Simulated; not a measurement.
Crystal: CsCaF3.

```xyz
5
Lattice="4.5205 0.0000 0.0000 0.0000 4.5205 0.0000 0.0000 0.0000 4.5205" Properties=species:S:1:pos:R:3 pbc="T T T"
Cs    0.0000    0.0000    0.0000
Ca    2.2603    2.2603    2.2603
F     2.2603    2.2603    0.0000
F     2.2603    0.0000    2.2603
F     0.0000    2.2603    2.2603
```

The cell comes from a database or a generator and needn't be the stable form of this composition.

Base run:

```yaml
Program: an electronic-structure code
Functional: PBEsol
Potentials_or_basis: all-electron LAPW, scalar-relativistic
Cutoff: 262 eV
Density_cutoff: 1046 eV
Basis_error_allowed: 0.002 eV/atom
k_mesh: 6 × 6 × 6
Occupations: fermi-dirac, width 0.05 eV
Spin: no spin polarisation
```

Its results: band gap on the k mesh 6.97 eV, indirect (least direct gap 7.00 eV); pressure -0.9 GPa.

**Question.** The run is repeated on the same cell with these changes: functional from PBEsol to LDA. What comes out?

**Answer.** Band gap on the k mesh 6.82 eV, indirect (least direct gap 6.84 eV); pressure -4.1 GPa.

LDA binds more tightly than PBEsol, so the same cell stands under less pressure.

Caveats: spin-orbit coupling is left out, which moves the levels of the heavy elements.

Not every run made on this cell is shown here.

Wall-clock times with 5 atoms in the input: LDA band structure, 8.6 s; PBEsol band structure, 9.1 s. They ran on 4 threads of Intel Xeon Platinum 8259CL (Skylake/Cascade Lake). The times give a sense of scale, and aren't a controlled comparison. The hosts were shared with other jobs. The program was a development build.
